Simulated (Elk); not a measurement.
Level of theory: DFT, PBE, all-electron APW+lo, Dirac cores, scalar-relativistic bands in Elk 11.2.3 with local patches.

Each compound is held at the geometry listed; prototypes and MP cells needn't be known phases (conventional cell, sites, settings):

Ti: Im-3m, a = 3.25 Å, b = 3.25 Å, c = 3.25 Å, α = 90.00°, β = 90.00°, γ = 90.00°; Ti 2a (0.000 0.000 0.000); MP-relaxed cell mp-73; 12×12×12 k mesh, smearing 0.054 eV, no spin
TiB2: P6/mmm, a = 3.03 Å, b = 3.03 Å, c = 3.23 Å, α = 90.00°, β = 90.00°, γ = 120.00°; Ti 1a (0.000 0.000 0.000), B 2d (0.333 0.667 0.500); COD 2002799, reported; 12×12×10 k mesh, smearing 0.082 eV, no spin
Ti: P6/mmm, a = 4.57 Å, b = 4.57 Å, c = 2.83 Å, α = 90.00°, β = 90.00°, γ = 120.00°; Ti 1a (0.000 0.000 0.000), Ti 2d (0.333 0.667 0.500); MP-relaxed cell mp-72; 8×8×12 k mesh, smearing 0.054 eV, no spin

The table gives the Ti 2p3/2 Kohn–Sham level below the Fermi level.

| compound | level | sphere charge |
| --- | --- | --- |
| Ti (Im-3m) | 436.06 eV | 20.38 e in 2.40 bohr |
| TiB2 (P6/mmm) | 436.63 eV | 19.58 e in 2.00 bohr |
| Ti (P6/mmm, site a) | 436.59 eV | 20.07 e in 2.29 bohr |
| Ti (P6/mmm, site d) | 436.16 eV | 20.19 e in 2.29 bohr |

Run times: 3 timed runs behind this took 17 s to 2.3 min of wall time each, on one thread of Arm Neoverse V2 or Intel Xeon 6975P-C (Granite Rapids), where recorded. Launch command: `OMP_NUM_THREADS=1 elk`. Some hosts were shared with other jobs, which can slow a run.
